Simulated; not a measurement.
## 35Cl fingerprints of the forms of Na4Al3Si3ClO12

Method: Kohn–Sham DFT, PBE, plane waves and PAW, scalar-relativistic, 420 eV cutoff. Q(35Cl) = -81.12 mb, I = 3/2. The cells come from the Materials Project (computed, not necessarily observed phases), with the atoms as given. Calculated pressures reach 4 GPa in size and forces 0.3 eV/Å in them. Spin–orbit coupling is left out.

**Question.** Rank the structures by their largest 35Cl |C_Q|, smallest first.
A. P-43n, 46 atoms in the cell run; Cl site: 4 Na at 2.73 Å
B. C2, 23 atoms in the cell run; Cl site: 4 Na at 2.78 Å

**Answer.** A (0 MHz), B (0.197 MHz).

Of two timed runs behind this (inputs of 23 to 46 atoms), the shorter took 1.8 min of wall time and the longer 2.1 min, on one thread of Arm Neoverse V1. The hosts were shared with other jobs. The program was a development build.
